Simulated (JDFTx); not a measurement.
Write the native input for JDFTx 1.7.0 (patched build) that does the following.

```
Task                                    : band structure
Functional                              : LDA
Potentials or basis                     : PseudoDojo-SR-LDA-0.4.1-standard
Cutoff                                  : 816 eV
Density cutoff                          : 6531 eV
k mesh                                  : 8 × 8 × 8
Occupations                             : fermi-dirac, width 0.05 eV
Spin                                    : no spin polarisation
Band ratio of the Davidson solver       : 1.3
Bands                                   : 19
Density cutoff over wavefunction cutoff : 8
Max SCF steps                           : 30
SCF threshold on the energy             : 1e-06 Ha
Solver of the electrons                 : minimize
Further solve for the empty bands       : no
Start                                   : density of an earlier self-consistent run, held fixed
Path                                    : G-X-W-K-G-L-U-W-L-K-U-X
```

Crystal: HgS.

```
Hg S
1.0
     0.00000    2.92585    2.92585
     2.92585    0.00000    2.92585
     2.92585    2.92585    0.00000
Hg S
1 1
Direct
  0.00000 0.00000 0.00000
  0.75000 0.75000 0.75000
```

Measurements of this composition are mostly on another form, of space group No. 152.

One way to write it, as run:

bands.in

```
lattice \
    0.0000000000     2.9258500000     2.9258500000 \
    2.9258500000     0.0000000000     2.9258500000 \
    2.9258500000     2.9258500000     0.0000000000
latt-scale 1.889726124626 1.889726124626 1.889726124626
coords-type Lattice
ion Hg     0.0000000000     0.0000000000     0.0000000000 1
ion S      0.7500000000     0.7500000000     0.7500000000 1

ion-species pseudo/Hg.upf
ion-species pseudo/S.upf
elec-cutoff 30 240
elec-ex-corr lda-PW
elec-smearing Fermi 0.0018374661
elec-n-bands 19
electronic-minimize nIterations 30 energyDiffThreshold 1e-06
davidson-band-ratio 1.3
forces-output-coords Cartesian
include path.kpoints
symmetries none
fix-electron-density run.$VAR

dump-name bands.$VAR
dump End Ecomponents EigStats BandEigs Kpoints Forces
```

path.kpoints

```
kpoint +0.0000000000 +0.0000000000 +0.0000000000 0.020000000000
kpoint +0.0714285714 +0.0000000000 +0.0714285714 0.020000000000
kpoint +0.1428571429 +0.0000000000 +0.1428571429 0.020000000000
kpoint +0.2142857143 +0.0000000000 +0.2142857143 0.020000000000
kpoint +0.2857142857 +0.0000000000 +0.2857142857 0.020000000000
kpoint +0.3571428571 +0.0000000000 +0.3571428571 0.020000000000
kpoint +0.4285714286 +0.0000000000 +0.4285714286 0.020000000000
kpoint +0.5000000000 +0.0000000000 +0.5000000000 0.020000000000
kpoint +0.5000000000 +0.0833333333 +0.5833333333 0.020000000000
kpoint +0.5000000000 +0.1666666667 +0.6666666667 0.020000000000
kpoint +0.5000000000 +0.2500000000 +0.7500000000 0.020000000000
kpoint +0.4375000000 +0.3125000000 +0.7500000000 0.020000000000
kpoint +0.3750000000 +0.3750000000 +0.7500000000 0.020000000000
kpoint +0.3281250000 +0.3281250000 +0.6562500000 0.020000000000
kpoint +0.2812500000 +0.2812500000 +0.5625000000 0.020000000000
kpoint +0.2343750000 +0.2343750000 +0.4687500000 0.020000000000
kpoint +0.1875000000 +0.1875000000 +0.3750000000 0.020000000000
kpoint +0.1406250000 +0.1406250000 +0.2812500000 0.020000000000
kpoint +0.0937500000 +0.0937500000 +0.1875000000 0.020000000000
kpoint +0.0468750000 +0.0468750000 +0.0937500000 0.020000000000
kpoint +0.0000000000 +0.0000000000 +0.0000000000 0.020000000000
kpoint +0.0833333333 +0.0833333333 +0.0833333333 0.020000000000
kpoint +0.1666666667 +0.1666666667 +0.1666666667 0.020000000000
kpoint +0.2500000000 +0.2500000000 +0.2500000000 0.020000000000
kpoint +0.3333333333 +0.3333333333 +0.3333333333 0.020000000000
kpoint +0.4166666667 +0.4166666667 +0.4166666667 0.020000000000
kpoint +0.5000000000 +0.5000000000 +0.5000000000 0.020000000000
kpoint +0.5250000000 +0.4500000000 +0.5250000000 0.020000000000
kpoint +0.5500000000 +0.4000000000 +0.5500000000 0.020000000000
kpoint +0.5750000000 +0.3500000000 +0.5750000000 0.020000000000
kpoint +0.6000000000 +0.3000000000 +0.6000000000 0.020000000000
kpoint +0.6250000000 +0.2500000000 +0.6250000000 0.020000000000
kpoint +0.5625000000 +0.2500000000 +0.6875000000 0.020000000000
kpoint +0.5000000000 +0.2500000000 +0.7500000000 0.020000000000
kpoint +0.5000000000 +0.2916666667 +0.7083333333 0.020000000000
kpoint +0.5000000000 +0.3333333333 +0.6666666667 0.020000000000
kpoint +0.5000000000 +0.3750000000 +0.6250000000 0.020000000000
kpoint +0.5000000000 +0.4166666667 +0.5833333333 0.020000000000
kpoint +0.5000000000 +0.4583333333 +0.5416666667 0.020000000000
kpoint +0.5000000000 +0.5000000000 +0.5000000000 0.020000000000
kpoint +0.4791666667 +0.4791666667 +0.5416666667 0.020000000000
kpoint +0.4583333333 +0.4583333333 +0.5833333333 0.020000000000
kpoint +0.4375000000 +0.4375000000 +0.6250000000 0.020000000000
kpoint +0.4166666667 +0.4166666667 +0.6666666667 0.020000000000
kpoint +0.3958333333 +0.3958333333 +0.7083333333 0.020000000000
kpoint +0.3750000000 +0.3750000000 +0.7500000000 0.020000000000
kpoint +0.6250000000 +0.2500000000 +0.6250000000 0.020000000000
kpoint +0.5833333333 +0.1666666667 +0.5833333333 0.020000000000
kpoint +0.5416666667 +0.0833333333 +0.5416666667 0.020000000000
kpoint +0.5000000000 +0.0000000000 +0.5000000000 0.020000000000
```

Potentials or basis: PseudoDojo-SR-LDA-0.4.1-standard.

The run is started by

```console
$ jdftx -c 1 -i bands.in -o bands.out
```

Results of the run:

```
Band gap along the path : none (metal or under the smearing width)
```

Caveat: spin-orbit coupling is left out, which moves the levels of the heavy elements.

It took 25 s on 1 thread of Arm Neoverse V2, with other jobs on the host, peak memory 0.09 GiB.
